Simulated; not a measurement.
Here is a calculation.

Contents of input.yaml:

```yaml
crystal:
  lattice:
    - [-2.1339073065, 2.1339073065, 7.3274510653]
    - [2.1339073065, -2.1339073065, 7.3274510653]
    - [2.1339073065, 2.1339073065, -7.3274510653]
  atoms:
    - { symbol: Nd, position: [0.9185372, 0.9185372, 0.0] }
    - { symbol: Nd, position: [0.6685372, 0.1685372, 0.5] }
    - { symbol: Ge, position: [0.50059347, 0.50059347, 0.0] }
    - { symbol: Ge, position: [0.25059347, 0.75059347, 0.5] }
    - { symbol: Al, position: [0.33455364, 0.33455364, 0.0] }
    - { symbol: Al, position: [0.08455364, 0.58455364, 0.5] }
hamiltonian:
  xc: pbe
  pseudopotentials: { kind: paw }
kpoints:
  mp_grid: { grid: [9, 9, 9] }
scf:
  occupations: { method: fermi_dirac, width: 0.05 }
output:
  forces: true
  stress: true
  eigenvalues: true
  write_density: true
  write_potential: true
  elf: true
  volumetric_format: npy
```

Potentials or basis: built-in PAW.

The run is started by

```console
$ dft run input.yaml --threads 2 --pin off --max-ram 5632MiB --backend cpu --events-out ev --progress --plain --runs-dir out
```

**Question.** Predict the pressure.

**Answer.** -1.1 GPa.

**Question.** What does it give for the band gap on the k mesh?

**Answer.** None (metal or under the smearing width).

Stress tensor (GPa, compression positive):
```
-1.73  0.00  0.00
 0.00 -1.73  0.00
 0.00  0.00  0.29
```

Caveat: without U or exact exchange the f levels are misplaced, which can close gaps and shift moments and volumes. Spin polarisation is off, so any magnetic state and its effect on volume and gap are missing.

The PBE single point behind this (6 atoms in its input) took 63 s of wall time on 2 threads of Arm Neoverse V1, with a peak memory of 0.67 GiB. The host was shared with other jobs. The program was a development build.
